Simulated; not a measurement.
**SrHfN2: an axial (c/a) deformation path**

The task here is to estimate one member of a computed series from the others.

Method: DFT PBEsol, scalar-relativistic, plane waves, PAW.

## The structure to begin with

It takes space group R-3m (No. 166, trigonal). The conventional cell has a = 3.357 Å, b = 3.357 Å, c = 17.766 Å, α = 90.00°, β = 90.00°, γ = 120.00°. Sr (site symmetry -3m) has 6 N at 2.64 Å as nearest neighbours. Hf (site symmetry -3m) is surrounded by 6 N at 2.26 Å. N (site symmetry 3m) is surrounded by 3 Hf at 2.26 Å and 3 Sr at 2.64 Å.

Coordinates:

```
CELL_PARAMETERS angstrom
1.67836 0.96900 5.92203
-1.67836 0.96900 5.92203
0.00000 -1.93801 5.92203
ATOMIC_POSITIONS crystal
Sr 0.00000 0.00000 0.00000
Hf 0.50000 0.50000 0.50000
N 0.23263 0.23263 0.23263
N 0.76737 0.76737 0.76737
```

It goes back to an entry of the Materials Project, which need not be the stable form.

The cell is taken as given, not relaxed at this level.

Set-up of the first run:

input.yaml

```yaml
crystal:
  lattice:
    - [1.6783631056, 0.9690033908, 5.9220280018]
    - [-1.6783631056, 0.9690033908, 5.9220280018]
    - [0.0, -1.9380067816, 5.9220280018]
  atoms:
    - { symbol: Sr, position: [0.0, 0.0, 0.0] }
    - { symbol: Hf, position: [0.5, 0.5, 0.5] }
    - { symbol: "N", position: [0.232632, 0.232632, 0.232632] }
    - { symbol: "N", position: [0.767368, 0.767368, 0.767368] }
basis:
  ecutwfc: 420
kpoints:
  mp_grid: { grid: [15, 15, 15] }
hamiltonian:
  xc: pbesol
scf:
  occupations: { method: gaussian, width: 0.03 }
output:
  forces: true
  stress: true
  eigenvalues: true
```

Steps of the session up to this table: The reference: the undisturbed cell on the scan's mesh; Point ρ = 0.850; ρ = 1.200; ρ = 0.920; Point ρ = 1.100; At ρ = 0.960; Point ρ = 1.050; ρ = 0.800; ρ = 1.300.

One table of the session follows, with a row left open; its other results are not shown here.

The scan, with free energies counted from the undisturbed cell:

| ρ | ΔE (meV/atom) | pressure (GPa) | gap on the mesh (eV) |
| --- | --- | --- | --- |
| 0.800 | 305.3 | -5.1 | 0.04 |
| 0.850 | 176.5 | -4.7 | 0.13 |
| 0.920 | ? | ? | ? |
| 0.960 | 12.9 | -4.9 | 0.34 |
| 1.000 | 0.0 | -5.1 | 0.25 |
| 1.050 | 20.0 | -5.3 | 0.09 |
| 1.100 | 79.1 | -5.4 | 0.00 |
| 1.200 | 301.8 | -5.4 | 0.00 |
| 1.300 | 630.4 | -4.7 | 0.00 |

Estimate the missing values for ρ = 0.920.

Worked estimate for «ΔE (meV/atom)». A straight line through the neighbours (0.850, 176.5) and (0.960, 12.9) gives 176.5 + (12.9 − 176.5) × (0.920 − 0.850) / (0.960 − 0.850) = 72.4; a parabola fitted to 4 rows on both sides gives 52.7.

**Answer.** ΔE (meV/atom): 51.3; pressure (GPa): -4.7; gap on the mesh (eV): 0.29. In «ΔE (meV/atom)» the line misses by +21.1 and the parabola by +1.4.

Where the gap reads zero, the mesh chosen for the insulator is on the coarse side.

Cost: 9 of the runs behind this (PBEsol single point; inputs of 4 atoms) took 7.8 to 11 s of wall time each (median 8.3 s), on one thread (processor not recorded). The program was a development build.
